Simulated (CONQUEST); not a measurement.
# YTe (Fm-3m) in CONQUEST: relaxation of the atoms with LDA

Aim: the relaxation of the atoms of YTe with LDA.

All numbers are computed with CONQUEST 1.3; they aren't measurements. Logs are shortened: lines on timing, memory, paths and dates and some standing lists are left out, and cuts for length are marked.

## 1. The undisturbed crystal

Symmetry: Fm-3m, No. 225, cubic system. The conventional cell has a = 6.080 Å, b = 6.080 Å, c = 6.080 Å, α = 90.00°, β = 90.00°, γ = 90.00°. Te (site symmetry m-3m) has 6 Y at 3.04 Å as nearest neighbours. Around Y (site symmetry m-3m) lie 6 Te at 3.04 Å.

## 2. Relaxation of the atoms, LDA (atoms moved at random, drawn with an rms of 0.1 Å)

The input, Conquest_input:

```
IO.Title YTe
IO.Coordinates coords.dat
IO.FractionalAtomicCoords F
IO.Iprint 2
IO.Iprint_init 1
General.NumberOfSpecies 2
General.PseudopotentialType hamann
General.DistanceUnits A
AtomMove.TypeOfRun cg
AtomMove.FullStress T
Grid.GridCutoff 50
DM.SolutionMethod diagon
Diag.MPMesh T
Diag.GammaCentred T
Diag.MPMeshX 6
Diag.MPMeshY 6
Diag.MPMeshZ 5
Diag.kT 0.00734986
minE.SCTolerance 1e-6
Diag.SmearingType 1
Diag.MPOrder 1
SC.MaxIters 100
IO.AtomChargeOutput T
General.NeutralAtomProjector T
AtomMove.NumSteps 30
AtomMove.WriteExtXYZ T
AtomMove.OutputFreq 1
AtomMove.WriteXSF F
AtomMove.MaxForceTol 1e-3
AtomMove.CGLineMin backtrack
%block ChemicalSpeciesLabel
1 127.600 Te
2 88.910 Y
%endblock
```

The input, coords.dat:

```
    4.2992092300     0.0000000000     0.0000000000
    0.0000000000     4.2992092300     0.0000000000
    0.0000000000     0.0000000000     6.0800000000
4
  0.0025537303   0.0124075178   6.0689952000 1 T T T
  2.1521583453   2.1620121328   3.0289952000 1 T T T
  0.0157372554   4.2888072933   3.1474852800 2 T T T
  2.1653418704   2.1392026783   0.1074852800 2 T T T
```

Potentials or basis: PseudoDojo NC LDA, SZ, grid cutoff 50 Ha.

The run is started by

```console
$ Conquest
```

Standard output:

```text
Simulation cell dimensions:     4.2992 A  x     4.2992 A  x     6.0800 A

      Atomic coordinates (A )
         Atom         X         Y         Z  Species
            1    0.0048    0.0234   11.4687        1
            2    4.0670    4.0856    5.7240        1
            3    0.0297    8.1047    5.9479        2
            4    4.0919    4.0425    0.2031        2

         Monkhorst-Pack mesh:   6 x   6 x   5 gamma-centred
        This calculation includes non-local pseudopotentials,
         with a maximum core radius of      8.83777598

    Job title: YTe
    Job to be run: CG atomic relaxation

    Ground state search:
      Support functions represented with PAO basis
      1:1 PAO to SF mapping
      Non-spin-polarised electrons
      Solving for the K matrix using diagonalisation
      Using order  1 Methfessel-Paxton smearing

    Integration grid size:     32 x   32 x   40

    Integration grid spacing:  0.134 A  x 0.134 A  x 0.152 A

    Number of species:  2
    --------------------------------------------------------
    |   #  mass (au)  Charge (e)  SF Rad (A )  NSF  Label  |
    --------------------------------------------------------
    |   1    127.600      16.000        3.800    9  Te     |
    |   2     88.910      11.000        4.864   10  Y      |
    --------------------------------------------------------
          SCF tolerance:                 0.00000100
          SCF iterations:               100

    LibXC version:  6. 2. 2
    Using the LDA functional Slater exchange
    Using the LDA functional Perdew & Wang

           radial cut-off to be used is taken to be max PAO cut-off radius for this species:    6.869827

           greatest ang. mom. for making density from PAOs:  2

           radial cut-off to be used is taken to be max PAO cut-off radius for this species:    8.837776

           greatest ang. mom. for making density from PAOs:  2
    Minimum blocs/proc is      640. Maximum blocs/proc is      640
    set_atom_dens: In set_atomic_density, electrons :      54.000000000000
 matrix_size & matrix_size_padH =           38          38

    Screened ion int: energy:    -214.675989411734 Ha

    cg_run: starting relaxation with backtracking line minimisation
    cg_run: Tolerance:   0.0019 Ha/A  Maximum steps:   30
      PulayMixSC: Starting Pulay mixing, A_up =  0.500 A_dn =  0.500
      PulayMixSC: Spin non-polarised calculation.
          Harris-Foulkes Energy            :      -291.058756068895605 Ha
          Free Energy (E-TS)               :      -291.058568541676038 Ha
      PulayMixSC: Pulay iteration     1 residual:              0.76963E-03
          Harris-Foulkes Energy            :      -291.056553638468813 Ha
          Free Energy (E-TS)               :      -291.056367999554880 Ha
      PulayMixSC: Pulay iteration     2 residual:              0.34506E-03
          Harris-Foulkes Energy            :      -291.056198377313876 Ha
          Free Energy (E-TS)               :      -291.056017950896035 Ha
      PulayMixSC: Pulay iteration     3 residual:              0.56720E-04
          Harris-Foulkes Energy            :      -291.056191261428296 Ha
          Free Energy (E-TS)               :      -291.056011691859624 Ha
      PulayMixSC: Pulay iteration     4 residual:              0.39061E-05
          Harris-Foulkes Energy            :      -291.056191246130993 Ha
          Free Energy (E-TS)               :      -291.056011527554119 Ha
      PulayMixSC: Pulay iteration     5 residual:              0.29405E-06
      PulayMixSC: Reached SCF tolerance of  0.29405E-06 after      5 iterations
      | Number of electrons      =        54.000076
      | GS Energy with kT -> 0   =      -291.056071433746411 Ha
      | Free Energy as E-TS      =      -291.056011527554119 Ha
      |* Harris-Foulkes energy   =      -291.056191246130993 Ha
      |* DFT total energy        =      -291.056191244953766 Ha

      force: Forces on atoms (Ha/A )
      force:  Atom   X              Y              Z
      force:     1   0.0036399722  -0.0062031576   0.0305681256
      force:     2   0.0036399722  -0.0062031576   0.0305681256
      force:     3  -0.0037535401   0.0062789084  -0.0301424566
      force:     4  -0.0037535401   0.0062789084  -0.0301424566

      force: Maximum force :        0.03056813(Ha/A ) on atom         1 in z direction
      force: Force Residual:        0.03121074 Ha/A
      force: Total stress:         -1.32041466     0.04184121     0.04383845 GPa
                             0.04184121    -1.31934639    -0.07277773
                             0.04383844    -0.07277771    -1.99255737
      force: Average pressure:      1.54410614 GPa

      get_E_and_F: Change in energy during last step of electronic optimisation:  0.15297E-07

    GeomOpt - Iter:    0 MaxF:   0.03056813 Ha/A  E:    -291.05619125 Ha dE:     0.00000000 Ha

    cg_run: gamma =   0.00000000
      back_lm: Initial energy is      -291.056191 Ha
      PulayMixSC: Starting Pulay mixing, A_up =  0.500 A_dn =  0.500
      PulayMixSC: Spin non-polarised calculation.
          Harris-Foulkes Energy            :      -291.057162347634176 Ha
          Free Energy (E-TS)               :      -291.057016601377825 Ha
      PulayMixSC: Pulay iteration     1 residual:              0.15761E-04
          Harris-Foulkes Energy            :      -291.057161170258723 Ha
          Free Energy (E-TS)               :      -291.057015501367346 Ha
      PulayMixSC: Pulay iteration     2 residual:              0.66123E-05
          Harris-Foulkes Energy            :      -291.057161165059483 Ha
          Free Energy (E-TS)               :      -291.057015516796525 Ha
      PulayMixSC: Pulay iteration     3 residual:              0.12471E-05
          Harris-Foulkes Energy            :      -291.057160690758053 Ha
          Free Energy (E-TS)               :      -291.057015029326465 Ha
      PulayMixSC: Pulay iteration     4 residual:              0.17623E-06
      PulayMixSC: Reached SCF tolerance of  0.17623E-06 after      4 iterations
      | Number of electrons      =        54.000085
      | GS Energy with kT -> 0   =      -291.057063583136994 Ha
      | Free Energy as E-TS      =      -291.057015029326465 Ha
      |* Harris-Foulkes energy   =      -291.057160690758053 Ha
      |* DFT total energy        =      -291.057160690492424 Ha
      get_E_and_F: Change in energy during last step of electronic optimisation:  0.47430E-06

      force: Forces on atoms (Ha/A )
      force:  Atom   X              Y              Z
      force:     1   0.0030826755  -0.0052852621   0.0255717767
      force:     2   0.0030826755  -0.0052852621   0.0255717767
      force:     3  -0.0031824869   0.0053579234  -0.0254866261
      force:     4  -0.0031824869   0.0053579234  -0.0254866261
[... 350 lines left out ...]
    Force tolerance:             0.00188973 Ha/A
    Energy change:              -0.00002568 Ha
    cg_run: gamma =   0.39321436
      back_lm: Initial energy is      -291.059696 Ha
      PulayMixSC: Starting Pulay mixing, A_up =  0.500 A_dn =  0.500
      PulayMixSC: Spin non-polarised calculation.
          Harris-Foulkes Energy            :      -291.059706375598864 Ha
          Free Energy (E-TS)               :      -291.059673259682597 Ha
      PulayMixSC: Pulay iteration     1 residual:              0.27277E-05
          Harris-Foulkes Energy            :      -291.059706177030478 Ha
          Free Energy (E-TS)               :      -291.059673066052426 Ha
      PulayMixSC: Pulay iteration     2 residual:              0.16008E-05
          Harris-Foulkes Energy            :      -291.059706270889762 Ha
          Free Energy (E-TS)               :      -291.059673159519605 Ha
      PulayMixSC: Pulay iteration     3 residual:              0.18221E-05
          Harris-Foulkes Energy            :      -291.059706577215877 Ha
          Free Energy (E-TS)               :      -291.059673470718451 Ha
      PulayMixSC: Pulay iteration     4 residual:              0.12795E-06
      PulayMixSC: Reached SCF tolerance of  0.12795E-06 after      4 iterations
      | Number of electrons      =        54.000070
      | GS Energy with kT -> 0   =      -291.059684506217593 Ha
      | Free Energy as E-TS      =      -291.059673470718451 Ha
      |* Harris-Foulkes energy   =      -291.059706577215877 Ha
      |* DFT total energy        =      -291.059706577077918 Ha
      get_E_and_F: Change in energy during last step of electronic optimisation: -0.30633E-06

      force: Forces on atoms (Ha/A )
      force:  Atom   X              Y              Z
      force:     1   0.0000897362  -0.0001014078   0.0012047834
      force:     2   0.0000897430  -0.0001014225   0.0012047478
      force:     3  -0.0001216200   0.0001048525  -0.0014220545
      force:     4  -0.0001216142   0.0001048404  -0.0014220271

      force: Maximum force :        0.00142205(Ha/A ) on atom         3 in z direction
      force: Force Residual:        0.00132623 Ha/A
      force: Total stress:         -1.38935593    -0.00167995    -0.00014172 GPa
                            -0.00167995    -1.38740515    -0.00111330
                            -0.00014172    -0.00111330    -0.31404522
      force: Average pressure:      1.03026877 GPa

      back_lm: Exit after    1 iterations with energy      -291.059707 Ha

      Simulation cell dimensions:     4.2992 A  x     4.2992 A  x     6.0800 A

      Atomic coordinates (A )
         Atom         X         Y         Z  Species
            1    0.0171    0.0024    0.0851        1
            2    4.0793    4.0645    5.8299        1
            3    0.0169    0.0016    5.8409        2
            4    4.0791    4.0638    0.0961        2

    GeomOpt - Iter:    8 MaxF:   0.00142205 Ha/A  E:    -291.05970658 Ha dE:    -0.00001031 Ha

    Force Residual:              0.00132623 Ha/A
    Maximum force:               0.00142205 Ha/A
    Force tolerance:             0.00188973 Ha/A
    Energy change:              -0.00001031 Ha

    GeomOpt converged in    8 iterations
    cg_run: maximum force below threshold:      0.00142 Ha/A

    BIBLIOGRAPHY: Please consider citing the following references in the conquest.bib file

    CONQUEST:         Bowler2002pt, Miyazaki2004, Nakata2020
    Basis:            Bowler2019
    DM:               Bowler:2006xr
    Pseudopotentials: Hamann2013, Bowler2019
    XC references from LibXC:
      P. A. M. Dirac.,  Math. Proc. Cambridge Philos. Soc. 26, 376 (1930)
```

It took 86 s on 1 thread of AMD EPYC 9R45 (Zen 5), shared host; peak memory 0.27 GiB.

These settings aren't checked as converged (typed here: General.NeutralAtomProjector = T): the numbers below hold their error.

Results:

- Free energy: -7920.1372 eV
- Energy gained by relaxing: 23.9 meV/atom
- Ionic steps: 9
- Pressure after relaxing: 1.0 GPa
- Largest force after relaxing: 0.039 eV/Å
- Band gap on the k mesh: none (metal or under the smearing width)
- Mulliken charges: Te -0.47; Y +0.47 e

Caveat: the log labels positions in bohr as Å; the atomic basis is small; Mulliken charges move with the basis; the energies along the path lack the entropy term of the smearing; the basis of atomic orbitals isn't converged, which shifts pressures, moduli and gaps.
